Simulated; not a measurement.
**How the vibrations of Ti2O change with volume**

Method: DFT PBE, scalar-relativistic, plane waves, PAW. Settings: 420 eV plane-wave cutoff, Γ-centred 18×18×10 mesh, Fermi-Dirac smearing of 0.15 eV. No spin polarisation. Phonons by linear response, acoustic sum rule imposed.

Equilibrium structure at this level:
```cif
data_structure
_symmetry_space_group_name_H-M 'P-3m1'
_symmetry_Int_Tables_number 164
_cell_length_a 2.9793
_cell_length_b 2.9793
_cell_length_c 4.8112
_cell_angle_alpha 90.000
_cell_angle_beta 90.000
_cell_angle_gamma 120.000
_cell_volume 36.98
loop_
_atom_site_label
_atom_site_type_symbol
_atom_site_symmetry_multiplicity
_atom_site_Wyckoff_symbol
_atom_site_fract_x
_atom_site_fract_y
_atom_site_fract_z
_atom_site_occupancy
Ti1 Ti 2 d 0.66667 0.33333 0.26548 1
O1 O 1 a 0.00000 0.00000 0.00000 1
```

In a metal, frequencies depend on the k mesh and the smearing, soft modes most. Spin polarisation was left out, and a magnetic state may lie lower. A semilocal functional can close a gap that the real compound has.

Cells at 0.98 and 1.02 times the equilibrium volume were relaxed in shape and atoms as far as symmetry leaves them free; γ = −d ln ν / d ln V, modes matched by rank.

Problem. Give the optical frequencies at Γ (cm⁻¹) at the three volumes and the mode Grüneisen parameters.

Solution.
| 0.98 V | V | 1.02 V | γ | degeneracy |
| --- | --- | --- | --- | --- |
| 158 | 151 | 144 | 2.30 | 2 |
| 304 | 292 | 281 | 2.04 | 1 |
| 419 | 403 | 388 | 1.94 | 2 |
| 491 | 473 | 456 | 1.85 | 1 |

Problem. What pressures hold the two strained cells, and what bulk modulus follows?

Solution. 3.78 GPa at 0.98 V and -3.40 GPa at 1.02 V, so B = −dP/d ln V ≈ 180 GPa.

Wall time of the runs, where recorded: PBE cell relaxation (3 atoms), 1.7 min; PBE fixed-volume relaxation (2 runs, 3 atoms), 2.6 to 2.8 min each; PBE phonon run (3 runs), 9.5 to 18 min each. They ran on one thread of AMD EPYC 7R43 (Zen 3) or Intel Xeon at 2.5 GHz (Skylake/Cascade Lake). The times give a sense of scale, and aren't a controlled comparison. The hosts were shared, so the times are rough. The program was a development build.
